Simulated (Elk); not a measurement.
RbBr:

```
CELL_PARAMETERS angstrom
0.00000 3.42700 3.42700
3.42700 0.00000 3.42700
3.42700 3.42700 0.00000
ATOMIC_POSITIONS crystal
Rb 0.00000 0.00000 0.00000
Br 0.50000 0.50000 0.50000
```

Base run:

| Quantity | Value |
| --- | --- |
| Program | Elk 11.2.3 (patched build) |
| Functional | TB-mBJ |
| Potentials or basis | APW+lo |
| rgkmax | 8 |
| k mesh | 7 × 7 × 7 |
| Occupations | fermi-dirac, width 0.05 eV |
| Spin | no spin polarisation |

Its results: band gap on the k mesh 6.83 eV, direct.

**Question.** The run is repeated on the same cell with these changes: functional from TB-mBJ to PBEsol. What comes out?

**Answer.** Band gap on the k mesh 4.23 eV, direct.

Caveats: this is a model potential without an energy functional, so only levels have meaning (some runs).

Wall times with 2 atoms in the input: PBEsol band structure, 9.9 s; TB-mBJ band structure, 48 s. They ran on 4 threads of Arm Neoverse V1. This isn't a like-for-like benchmark. The hosts were shared, so the times are rough.
